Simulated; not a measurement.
All numbers below come from DFT LDA, scalar-relativistic, plane waves, PAW.

Structure of Ga2S3:

```
Ga S
1.0
     5.46445   -3.14664    0.00016
     5.46445    3.14664    0.00016
    -3.57548    0.00000    5.94190
Ga S
4 6
Direct
  0.63758 0.44514 0.12413
  0.44514 0.63758 0.62413
  0.26874 0.13187 0.11608
  0.13187 0.26874 0.61608
  0.90772 0.07456 0.98052
  0.07456 0.90772 0.48052
  0.43978 0.23696 0.50273
  0.23696 0.43978 0.00273
  0.59768 0.75855 0.00935
  0.75855 0.59768 0.50935
```

Cutoff 420 eV; k points 6×6×6 on the computed 10-atom cell (Γ-centred); Gaussian smearing, width 0.02 eV; no spin polarisation.

Levels along Γ–C | C2–Y2–Γ–M2–D | D2–A–Γ | L2–Γ–V2, in eV from a zero inside the gap, sorted by energy at each point. Points in fractions of the primitive reciprocal vectors: Γ (0.000 0.000 0.000), C (-0.363 0.363 0.000), C2 (-0.637 -0.363 0.000), Y2 (-0.500 -0.500 0.000), M2 (-0.500 -0.500 0.500), D (-0.729 -0.271 0.500), D2 (-0.271 0.271 0.500), A (0.000 0.000 0.500), L2 (-0.500 0.000 0.500), V2 (-0.500 0.000 0.000).
```tsv
point	k (1/Å, with 2π)	band 41	band 42	band 43	band 44	band 45	band 46	band 47
Γ	0.000	-1.97	-1.54	-1.38	-0.88	0.88	1.27	2.16
-	0.362	-2.67	-2.04	-1.75	-0.94	1.57	1.72	1.92
C	0.725	-2.51	-2.27	-2.12	-1.16	1.36	1.53	1.69
C2	0.725	-2.51	-2.27	-2.12	-1.16	1.36	1.53	1.69
-	0.862	-2.68	-2.45	-2.33	-1.20	1.44	1.85	2.04
Y2	0.998	-2.79	-2.49	-2.48	-1.22	1.46	2.00	2.19
-	1.334	-2.42	-2.39	-1.73	-1.10	1.82	1.95	2.26
Γ	1.669	-1.97	-1.54	-1.38	-0.88	0.88	1.27	2.16
-	1.971	-2.18	-2.14	-1.59	-1.18	1.52	1.96	2.04
M2	2.273	-2.47	-2.47	-1.54	-1.54	1.46	1.46	2.35
-	2.501	-2.26	-2.26	-1.55	-1.55	1.47	1.47	1.89
D	2.730	-2.41	-2.41	-1.60	-1.60	1.61	1.61	1.98
D2	2.730	-2.41	-2.41	-1.60	-1.60	1.61	1.61	1.98
-	3.000	-2.47	-2.47	-1.64	-1.64	2.27	2.27	2.60
A	3.271	-2.02	-2.02	-1.50	-1.50	1.93	1.93	2.47
-	3.535	-1.95	-1.94	-1.49	-1.22	1.43	1.70	2.20
Γ	3.800	-1.97	-1.54	-1.38	-0.88	0.88	1.27	2.16
L2	3.800	-2.67	-2.14	-1.93	-1.55	1.35	1.99	2.37
-	4.138	-2.49	-1.95	-1.78	-1.18	1.80	2.02	2.05
Γ	4.477	-1.97	-1.54	-1.38	-0.88	0.88	1.27	2.16
-	4.777	-2.49	-2.05	-1.70	-0.96	1.61	1.70	2.06
V2	5.078	-2.53	-2.29	-2.16	-1.06	1.43	1.54	2.19
```

Cost: 1 run of about 6.1 core-minutes, on Oxide Virtual Turin-like Processor (Zen 5) (shared hosts).